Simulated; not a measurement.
# AlN (F-43m), one atom moved along a line

These are results of DFT PBE, scalar-relativistic, plane waves, PAW, not measurements. The runs took a 420 eV cutoff, a Γ-centred 6×6×6 mesh and Gaussian smearing (0.05 eV). No spin polarisation. Energies are free energies at this smearing, counted from the undisturbed cell; pressure is positive in compression.

The undisturbed cell (relaxed at this level; this zinc-blende form isn't the usual structure):

```xyz
8
Lattice="4.4032 0.0000 0.0000 0.0000 -4.4032 0.0000 0.0000 0.0000 -4.4032" Properties=species:S:1:pos:R:3 pbc="T T T"
Al    2.2016   -2.2016    0.0000
Al    0.0000    0.0000    0.0000
Al    0.0000   -2.2016   -2.2016
Al    2.2016    0.0000   -2.2016
N     3.3024   -3.3024   -3.3024
N     1.1008   -1.1008   -3.3024
N     1.1008   -3.3024   -1.1008
N     3.3024   -1.1008   -1.1008
```

Atom 5 (N) is moved by x along the Cartesian unit vector (-0.707, 0.707, 0.000); the cell and all other atoms stay fixed.

| x (Å) | ΔE (meV/cell) |
| --- | --- |
| -0.6000 | 4153.3 |
| -0.2000 | 384.4 |
| 0.0000 | 0.0 |
| 0.1000 | 94.1 |
| 0.3000 | 893.9 |
| 0.4000 | 1659.2 |
| 0.5000 | 2727.9 |

(1) Predict the force along x on the moved atoms (eV/Å) at each point.

Answers

(1)
```csv
x (Å),force along x on the moved atoms (eV/Å)
-0.6000,16.21
-0.2000,3.95
0.0000,0.00
0.1000,-1.90
0.3000,-6.30
0.4000,-9.08
0.5000,-12.38
```

Cost: 7 runs of about 1.2 core-minutes in all, on AMD EPYC 7R43 (Zen 3) (shared hosts).